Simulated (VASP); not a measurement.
**TiSeS: equation of state with PBEsol**

The system is TiSeS.

```
Se Ti S
1.0
     3.48827    0.00000    0.00000
    -1.74413    3.02093    0.00000
     0.00000    0.00000    6.18189
Se Ti S
1 1 1
Direct
  0.66667 0.33333 0.24321
  0.33333 0.66667 0.98598
  0.00000 0.00000 0.77081
```

The cell comes from a database or a generator and needn't be the stable form of this composition.

```
Program                : VASP 6.6.1
Task                   : equation of state
Functional             : PBEsol
Potentials or basis    : VASP PAW PBE potentials, release 64 (Se, Ti_sv, S)
Cutoff                 : 520 eV
k mesh                 : 9 × 9 × 5
Occupations            : fermi-dirac, width 0.05 eV
Spin                   : no spin polarisation
Ladder                 : free
Further INCAR settings : ALGO = Normal; EDIFF = 1e-07; NBANDS = 19
```

* Equilibrium volume: 21.04 Å³/atom
* Bulk modulus at fixed shape and positions: 89 GPa
* Pressure derivative of the bulk modulus: 4.1

Energy against volume, from the lowest point:
```csv
volume (Å³/atom),energy (meV/atom)
20.412,5.05
20.846,0.00
21.280,0.21
21.715,5.14
22.149,14.34
22.583,27.37
23.017,43.85
```

All runs of the series together: 4.9 min on 1 thread of Intel(R) Xeon(R) Platinum 8488C (Sapphire Rapids), on a shared host.

Caveat: the cell was scaled at fixed shape and fractional positions, which overstates the stiffness of a crystal with free parameters, most of all of layers and chains; the PAW data sets were made with another functional, which shifts forces and pressure a little; this functional lacks dispersion, which binds the layers, so the pressure and a relaxed spacing across them are unreliable.
